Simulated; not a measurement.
# Li3Ni2SbO6 (C2/m): reference runs, part 2 of 2

The steps go on from the part before.

## Step 3: Single point, PBE, collinear spin, ferromagnetic start (atoms moved at random, drawn with an rms of 0.05 Å)

input.yaml reads:

```yaml
crystal:
  lattice:
    - [2.5914, -4.4839, 0.0]
    - [2.5914, 4.4839, 0.0]
    - [-1.7382461586, 0.0, 4.8560684851]
  atoms:
    - { symbol: Sb, position: [-0.002256, 0.008731, -0.006459] }
    - { symbol: Ni, position: [0.337609, 0.663377, 0.006239], spin: 1.0 }
    - { symbol: Ni, position: [0.664315, 0.328927, -0.005238], spin: 1.0 }
    - { symbol: O, position: [0.412994, 0.080724, 0.237965] }
    - { symbol: O, position: [0.912411, 0.585677, 0.766108] }
    - { symbol: O, position: [0.605048, 0.920486, 0.769216] }
    - { symbol: O, position: [0.080229, 0.401622, 0.227281] }
    - { symbol: O, position: [0.246556, 0.241657, 0.763147] }
    - { symbol: O, position: [0.766736, 0.759659, 0.232984] }
    - { symbol: Li, position: [0.49535, 0.494451, 0.508648] }
    - { symbol: Li, position: [0.174069, 0.843174, 0.499523] }
    - { symbol: Li, position: [0.838811, 0.164087, 0.502588] }
hamiltonian:
  xc: pbe
  pseudopotentials: { kind: paw }
magnetization:
  spin_polarized: true
kpoints:
  mp_grid: { grid: [6, 6, 6] }
scf:
  occupations: { method: fermi_dirac, width: 0.05 }
output:
  forces: true
  stress: true
  eigenvalues: true
```

Potentials or basis: built-in PAW.

Run with:

```bash
$ dft run input.yaml --threads 4 --pin off --max-ram 11264MiB --backend cpu --events-out ev --progress --plain --runs-dir out
```

Standard output:

```text
Warning: RAYON_NUM_THREADS=4 ignored (pool sized by the plan → 4); use --threads N
Engine: dft, aarch64-unknown-linux-gnu
Pseudopotentials: kind: paw
Pseudopotential: Sb, paw, valence charge 15, recommended cutoff 420 eV (normal), Sb.paw
Pseudopotential: Ni, paw, valence charge 18, recommended cutoff 420 eV (normal), Ni.paw
Pseudopotential: O, paw, valence charge 6, recommended cutoff 420 eV (normal), O.paw
Pseudopotential: Li, paw, valence charge 3, recommended cutoff 420 eV (normal), Li.paw
Functional definition: PBE
  parameter kappa = 0.804
  parameter beta = 0.06672455060314922
  exchange = pbe_x(kappa = kappa, mu = beta*pi^2/3)
  correlation = pbe_c(beta = beta)
Crystal: 12 atoms, lattice volume = 112.851 Å³
Basis set: ecut = 420 eV, 2197 PW (Γ), exchange–correlation on 72×72×72 points (8 copies of the dense FFT grid, shifted against one another)
Bands: 61, of which v1, the nominal top of the filled ones, is band 48 counted from 1 (47 counted from 0)
Symmetry: 1 space group operations
Space group: P1 (ITA 1), of the structure as read, at distance tolerance 4.8e-5 Å
Magnetic group: BNS 1.1 (UNI 1), of the structure as read, at distance tolerance 4.8e-5 Å
[... 60 lines left out ...]
  E_nonlocal   = 1845.999456
  E_hartree    = 5658.705790
  E_xc         = -782.237787
  E_vxc        = -920.844097  (∫ρ·V_xc dr)
  E_paw        = -8861.529128  (= ΣΔE_a)
  E_vpaw       = -1820.918992  (= ΣTr[D̂ρ^β])
  E_aug_tail   = 0.015596  (compensation charges beyond the density's cutoff)
  E_ewald      = -8442.848548
  E_smearing   = -0.000000  (= −TS)
  E_closure    = -0.000000  (closes the sum)
  Σ components = -22184.934894   (vs F -22184.934894, Δ=0.00e0)
--- Forces (eV/Å), atoms counted from 1 ---
  atom   1  Sb    -0.57544273    -2.62834541     0.91340245
  atom   2  Ni     0.35115107     0.51026590    -0.11964077
  atom   3  Ni     0.19907928     0.18175125     0.46179087
  atom   4  O     -0.38394300     0.64965846    -0.56496920
  atom   5  O      0.79571116     0.35341238     0.16660862
  atom   6  O     -0.44511528     0.57868951    -0.79049341
  atom   7  O      0.06258284     0.08638240     0.54826011
  atom   8  O      0.00769816     0.09496318    -0.15552510
  atom   9  O     -0.00520696     0.15279098    -0.04925881
  atom  10  Li     0.05914872    -0.14872865    -0.11603847
  atom  11  Li    -0.09380677    -0.22581907    -0.12080238
  atom  12  Li     0.02814201     0.39498349    -0.17333973
  max |Σ_I F_I| component: 5.82e-6 eV/Å
--- Stress (GPa, compression-positive) ---
        4.981944      -0.511938      -0.743661
       -0.511937       3.713078      -0.122636
       -0.743648      -0.122632       3.597719
  P = ⅓ Tr σ = 4.0976 GPa (40.976 kbar)
--- Band table (eV; the first three rows and the last of 224) ---
  k-point 0 ↑: bands = ["-94.0928", "-94.0304", "-54.5317", "-54.4858", "-54.4609", "-54.4361", "-54.4198", "-54.3519", "-34.7080", "-34.6869", "-34.6855", "-19.8803", "-19.8678", "-19.6968", "-19.6929", "-19.6917", "-10.3119", "-8.5701", "-8.5384", "-8.3741", "-7.7516", "-7.6913", "0.6159", "3.3564", "3.3850", "3.8591", "4.1925", "4.5503", "4.7790", "4.8601", "5.3622", "5.4371", "5.6045", "5.6408", "6.0304", "6.8456", "7.0282", "7.4361", "7.4888", "7.6994", "8.2888", "8.3531", "8.3601", "8.4316", "8.6954", "8.7330", "9.3739", "9.4042", "9.6854", "9.8102", "11.5817", "14.8523", "15.9174", "17.2315", "17.3819", "18.8845", "19.0818", "19.3469", "19.4300", "20.3175", "20.5438"]
  k-point 1 ↑: bands = ["-94.0928", "-94.0304", "-54.5317", "-54.4859", "-54.4609", "-54.4361", "-54.4198", "-54.3519", "-34.7080", "-34.6869", "-34.6855", "-19.8803", "-19.8678", "-19.6968", "-19.6929", "-19.6917", "-10.2833", "-8.6049", "-8.5537", "-8.3691", "-7.7502", "-7.6973", "0.6616", "3.3613", "3.4200", "3.9817", "4.1472", "4.5131", "4.8058", "4.8873", "5.3445", "5.4327", "5.5341", "5.6001", "6.2184", "6.8527", "6.9761", "7.3729", "7.4219", "7.4695", "8.2917", "8.3408", "8.3564", "8.4201", "8.6922", "8.7364", "9.3719", "9.3995", "9.6869", "9.8228", "11.8523", "14.9274", "15.9236", "17.2721", "17.3993", "18.7225", "19.1474", "19.3695", "19.7420", "20.1061", "20.3183"]
  k-point 2 ↑: bands = ["-94.0928", "-94.0304", "-54.5317", "-54.4858", "-54.4609", "-54.4361", "-54.4198", "-54.3519", "-34.7080", "-34.6869", "-34.6855", "-19.8802", "-19.8678", "-19.6967", "-19.6928", "-19.6917", "-10.2214", "-8.7019", "-8.5592", "-8.3618", "-7.7488", "-7.7070", "0.7526", "3.3745", "3.4332", "4.0625", "4.3654", "4.4980", "4.8221", "4.8600", "5.3580", "5.4673", "5.5295", "5.6284", "6.2072", "6.5272", "6.9581", "7.0721", "7.3591", "7.4399", "8.2968", "8.3295", "8.3458", "8.4138", "8.6816", "8.7372", "9.3340", "9.4227", "9.6949", "9.8412", "12.3338", "15.0708", "15.9990", "17.3125", "17.3965", "18.6957", "19.1828", "19.3671", "19.6968", "20.0871", "20.2247"]
  k-point 111 ↓: bands = ["-92.0871", "-92.0158", "-52.5516", "-52.5292", "-52.4958", "-52.4889", "-52.4627", "-52.4129", "-34.6885", "-34.6863", "-34.6800", "-19.8813", "-19.8688", "-19.6986", "-19.6952", "-19.6940", "-9.6466", "-8.5954", "-8.3979", "-8.3514", "-7.6301", "-7.5921", "0.9113", "3.8425", "3.8740", "4.2751", "4.3966", "5.0523", "5.1716", "5.9126", "6.1070", "6.2680", "6.3440", "6.4839", "6.5387", "6.7707", "6.8756", "6.9185", "7.0431", "7.6559", "9.0670", "9.2132", "9.2482", "9.4992", "9.6022", "9.7333", "11.3288", "11.5608", "11.6282", "11.7826", "13.1165", "16.5203", "16.7381", "16.9500", "17.6227", "18.0696", "19.0611", "19.2990", "20.1756", "20.3315", "20.7292"]
```

Wall time 92 s (4 threads of Arm Neoverse V2, shared host); peak memory 1.7 GiB.

What came out:

| Property | Result |
| --- | --- |
| Free energy | -22184.9349 eV |
| Pressure | 4.1 GPa |
| Largest force | 2.841 eV/Å |
| Band gap on the k mesh | 1.44 eV, indirect (least direct gap 1.51 eV) |
| Net moment | 4.00 μB per cell |
| Absolute moment | 4.14 μB per cell |
| Site moments | Sb -0.00; Ni +1.53, +1.54; O +0.14, +0.12, +0.13; Li +0.01 μB |

Forces in eV/Å, atoms in the order of the input:
```
Sb  -0.575 -2.628  0.913
Ni   0.351  0.510 -0.120
Ni   0.199  0.182  0.462
O   -0.384  0.650 -0.565
O    0.796  0.353  0.167
O   -0.445  0.579 -0.790
O    0.063  0.086  0.548
O    0.008  0.095 -0.156
O   -0.005  0.153 -0.049
Li   0.059 -0.149 -0.116
Li  -0.094 -0.226 -0.121
Li   0.028  0.395 -0.173
```

Stress tensor (GPa, compression positive):
```
 4.98 -0.51 -0.74
-0.51  3.71 -0.12
-0.74 -0.12  3.60
```

Caveat: the pressure holds a Pulay correction of +0.7 GPa for the finite cutoff; spin-orbit coupling is left out, which moves the levels of the heavy elements. A k mesh can miss the band edges.
